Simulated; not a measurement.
**Levels of theory for SrLa₂S₄ (I-42d)**

All numbers come from a PAW code. Calculated for a static, non-magnetic cell.

SrLa₂S₄ (I-42d) from a database structure, relaxed with r2SCAN. It is tetragonal, I-42d (No. 122); conventional cell a = 8.827 Å, c = 8.790 Å, 24.46 Å³ an atom. Sr is surrounded by 8 S at 2.99–3.18 Å; La is surrounded by 8 S at 2.91–3.16 Å; S is surrounded by 4 La at 2.91–3.16 Å and 2 Sr at 2.99–3.18 Å.

Gaps on the r2SCAN cell, each the least over its mesh and the special points:

| level | k mesh | gap (eV) | kind | edges | least direct gap (eV) |
| --- | --- | --- | --- | --- | --- |
| PBE | 4×4×4 | 2.25 | direct | Γ | 2.25 |
| PBE+SOC | 4×4×4 | 2.20 | direct | Γ | 2.20 |
| r2SCAN | 4×4×4 | 2.63 | direct | Γ | 2.63 |
| HSE06 | 2×2×2 | 3.12 | direct | Γ | 3.12 |
| PBE0 | 2×2×2 | 3.83 | direct | Γ | 3.83 |

PBE: smearing of 0.02 eV; the others have fixed occupations.
Wave cutoffs: 420 eV, 500 eV (r2SCAN).

HSE06 gives a direct gap of 3.12 eV at Γ. Spin-orbit coupling changes the PBE gap by -0.05 eV, to 2.20 eV.

r2SCAN covers 43 % of the step from PBE to HSE06. For gaps to 0.1 eV, spin-orbit coupling (up to 0.05 eV here) is at the margin. All these functionals give a gap of the same kind, direct.

Only the levels marked +SOC include spin-orbit coupling.

The meshes of the hybrids are coarse, so their gaps aren't converged to the digits shown.

Time and hardware: 7 timed runs behind this (inputs of 14 atoms) took 22 to 74 s of wall time each (median 60 s), on one NVIDIA H100 GPU, with 2 threads of AMD EPYC 7R13 (Zen 3). Of these: r2SCAN single point, 22 s; PBE band structure, 46 s; PBE0 single point, 60 s; r2SCAN relaxation, 65 s; PBE relaxation, 69 s; HSE06 single point, 74 s. This isn't a like-for-like benchmark. The hosts were shared with other jobs. The program was a development build.
